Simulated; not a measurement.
Crystal: TaC.

```
CELL_PARAMETERS angstrom
0.00000 2.22300 2.22300
2.22300 0.00000 2.22300
2.22300 2.22300 0.00000
ATOMIC_POSITIONS crystal
Ta 0.00000 0.00000 0.00000
C 0.50000 0.50000 0.50000
```

| Property | Result |
| --- | --- |
| Program | unnamed code |
| Task | relaxation of cell and atoms |
| Functional | PBE |
| Potentials or basis | built-in PAW |
| Cutoff | 420 eV (not typed: the program's choice for these potentials) |
| k mesh | 10 × 10 × 10 |
| Occupations | fermi-dirac, width 0.05 eV |
| Spin | no spin polarisation |

At the start: volume 10.99 Å³/atom.

Task: Where does the relaxation end?

Result: It ends after 5 steps and the volume is 11.20 Å³/atom (+2.0 %); space group Fm-3m (No. 225, to 0.05 Å).

Step by step:
| step | energy change (eV) | largest force (eV/Å) | volume (Å³) |
| --- | --- | --- | --- |
| 1 | 0.0000 | 0.0000 | 21.97 |
| 2 | -0.0048 | 0.0000 | 22.65 |
| 3 | -0.0079 | 0.0000 | 22.41 |
| 4 | -0.0079 | 0.0000 | 22.40 |
| 5 | -0.0088 | 0.0000 | 22.40 |

Final structure:
```
Ta C
1.0
     0.00000    2.23744    2.23744
     2.23744    0.00000    2.23744
     2.23744    2.23744    0.00000
Ta C
1 1
Direct
  0.00000 0.00000 0.00000
  0.50000 0.50000 0.50000
```

Caveat: the plane-wave basis is chosen anew once the cell has moved, so the energies of steps on either side of that aren't comparable.

The PBE cell relaxation behind this (2 atoms in its input) needed 2.2 s on 2 threads of Arm Neoverse V2, with a peak memory of 0.28 GiB. Command: `dft run input.yaml --threads 2 --pin off --max-ram 5120MiB --backend cpu --events-out ev --progress --plain --runs-dir out`. The host was shared, so the time is rough. The program was a development build.
